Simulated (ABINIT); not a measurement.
**SnS: band structure with LDA**

**Experimental background.**

“Linear dichroism of the optical properties of SnS and SnSe van der Waals crystals”, 2024, arxiv:2409.17412 reports, for a bulk crystal of SnS at 20 K: band gap 1.16 eV (indirect).

SnS:

```
CELL_PARAMETERS angstrom
11.20000 0.00000 0.00000
0.00000 3.98700 0.00000
0.00000 0.00000 4.33400
ATOMIC_POSITIONS crystal
Sn 0.88060 0.75000 0.88020
Sn 0.61940 0.25000 0.38020
Sn 0.38060 0.75000 0.61980
Sn 0.11940 0.25000 0.11980
S 0.14920 0.75000 0.52070
S 0.35080 0.25000 0.02070
S 0.64920 0.75000 0.97930
S 0.85080 0.25000 0.47930
```

```json
{
 "Program": "ABINIT 10.8.3 (patched build)",
 "Task": "band structure",
 "Functional": "LDA",
 "Potentials or basis": "JTH PAW LDA v2.0",
 "Cutoff": "599 eV",
 "k mesh": "3 × 6 × 5",
 "Occupations": "fermi-dirac, width 0.05 eV",
 "Spin": "no spin polarisation",
 "Fine-grid cutoff": "1197.3 eV"
}
```

- Pressure: -2.3 GPa
- Largest force: 0.050 eV/Å
- Band gap on the k mesh: 0.81 eV, indirect (least direct gap 0.92 eV)
- Band gap along the path: 0.74 eV, indirect (least direct gap 0.86 eV)
- Valence electrons inside the program's atomic spheres: Sn 11.84; S 3.54

Forces in eV/Å, atoms in the order of the input:
```
Sn  -0.020  0.000 -0.045
Sn   0.020  0.000 -0.045
Sn  -0.020  0.000  0.045
Sn   0.020  0.000  0.045
S   -0.009  0.000 -0.030
S    0.009  0.000 -0.030
S   -0.009  0.000  0.030
S    0.009  0.000  0.030
```

Stress tensor (GPa, compression positive):
```
-2.18  0.00  0.00
 0.00 -2.46  0.00
 0.00  0.00 -2.38
```

Levels at the corners of the path, in eV from the valence-band top:
```tsv
point	band 37	band 38	band 39	band 40	band 41	band 42	band 43	band 44
Γ	-1.82	-1.16	-0.73	-0.49	0.88	2.90	2.93	2.99
X	-0.99	-0.99	-0.89	-0.89	1.24	1.24	1.61	1.61
S	-2.36	-2.36	-1.41	-1.41	2.78	2.78	2.99	2.99
Y	-0.94	-0.94	-0.10	-0.10	1.44	1.44	1.95	1.95
Γ	-1.82	-1.16	-0.73	-0.49	0.88	2.90	2.93	2.99
Z	-2.04	-2.04	-0.57	-0.57	2.62	2.62	2.66	2.66
U	-1.06	-1.06	-1.06	-1.06	1.61	1.61	1.61	1.61
R	-1.60	-1.60	-1.60	-1.60	2.63	2.63	2.63	2.63
T	-0.72	-0.72	-0.06	-0.06	1.40	1.40	1.90	1.90
Z	-2.04	-2.04	-0.57	-0.57	2.62	2.62	2.66	2.66
```

It took 27 min on 1 thread of Arm Neoverse V1, on a shared host, peak memory 0.75 GiB.

A measured gap of SnS is 1.16 eV (indirect; 20 K; “Linear dichroism of the optical properties of SnS and SnSe van der Waals crystals”, 2024, arxiv:2409.17412); the calculated 0.74 eV misses it by -0.42 eV. 2 values of this kind are on record (1.09 to 1.16 eV); this one was drawn at random. Spin-orbit coupling on Sn is left out. The value is that of LDA, without temperature or zero-point motion. Semilocal functionals fall short of measured gaps as a rule.

Caveat: spin-orbit coupling is left out, which moves the levels of the heavy elements.
